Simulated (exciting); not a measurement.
Wanted: the native input for an exciting sodium run.

```yaml
Task: band structure
Functional: LDA
Potentials_or_basis: all-electron LAPW+lo, shipped species files, valence relativity iora*
rgkmax: 7.5
k_mesh: 7 × 7 × 7
Occupations: fermi-dirac, width 0.05 eV
Spin: spin-orbit coupling, no magnetisation
outputlevel: normal
gmaxvr_cutoff_of_density_and_potential: 14 1/bohr
lmaxapw_and_lmaxmat: 10
lmaxvr: 8
nempty: 24
Valence_relativity: iora*
epsengy: 1e-05 Ha
epspot: 1e-05 Ha
maxscl: 60
Muffin-tin_radii: Nb 2.3, C 1.45 bohr
```

The system is NbC (Niobocarbide).

```
Nb C
1.0
     0.00000    2.23455    2.23455
     2.23455    0.00000    2.23455
     2.23455    2.23455    0.00000
Nb C
1 1
Direct
  0.00000 0.00000 0.00000
  0.50000 0.50000 0.50000
```

The input as run:

input.xml

```xml
<input>
  <title>NbC</title>
  <structure speciespath="./" tshift="false">
    <crystal scale="1">
      <basevect>0.000000000000 4.222687511783 4.222687511783</basevect>
      <basevect>4.222687511783 0.000000000000 4.222687511783</basevect>
      <basevect>4.222687511783 4.222687511783 0.000000000000</basevect>
    </crystal>
    <species speciesfile="Nb.xml" rmt="2.3">
      <atom coord="0.000000000000 0.000000000000 0.000000000000"/>
    </species>
    <species speciesfile="C.xml" rmt="1.45">
      <atom coord="0.500000000000 0.500000000000 0.500000000000"/>
    </species>
  </structure>
  <groundstate do="fromscratch" ngridk="7 7 7" rgkmax="7.5" gmaxvr="14" lmaxapw="10" lmaxmat="10" lmaxvr="8" xctype="LDA_PW" stype="Fermi Dirac" swidth="0.00183747" nempty="24" ValenceRelativity="iora*" epsengy="1e-05" epspot="1e-05" maxscl="60" outputlevel="normal">
    <spin spinorb="true"/>
  </groundstate>
  <properties>
    <bandstructure>
      <plot1d>
        <path steps="80">
          <point coord="0 0 0" label="G"/>
          <point coord="0.5 0 0.5" label="X"/>
          <point coord="0.5 0.25 0.75" label="W"/>
          <point coord="0.375 0.375 0.75" label="K"/>
          <point coord="0 0 0" label="G"/>
          <point coord="0.5 0.5 0.5" label="L"/>
          <point coord="0.625 0.25 0.625" label="U"/>
          <point coord="0.5 0.25 0.75" label="W"/>
          <point coord="0.5 0.5 0.5" label="L"/>
          <point coord="0.375 0.375 0.75" label="K" breakafter="true"/>
          <point coord="0.625 0.25 0.625" label="U"/>
          <point coord="0.5 0 0.5" label="X"/>
        </path>
      </plot1d>
    </bandstructure>
    <dos nwdos="300" winddos="-0.6 0.5" inttype="tetra" ngrdos="100" nsmdos="2"/>
  </properties>
</input>
```

Potentials or basis: all-electron LAPW+lo, shipped species files, valence relativity iora*.

Command:

```console
$ OMP_NUM_THREADS=1 exciting_smp
```

It gave:

The band gap on the k mesh is none (metal or under the smearing width) and the all electrons inside the program's atomic spheres are Nb 38.44; C 4.27 (radii Nb 2.3, C 1.45 bohr).

Caveat: total energies with spin-orbit coupling aren't reliable in this program, so none is listed and the log's shouldn't be used.

Wall time 110 s on 1 thread of Arm Neoverse V2, with other jobs on the host, peak memory 0.17 GiB.
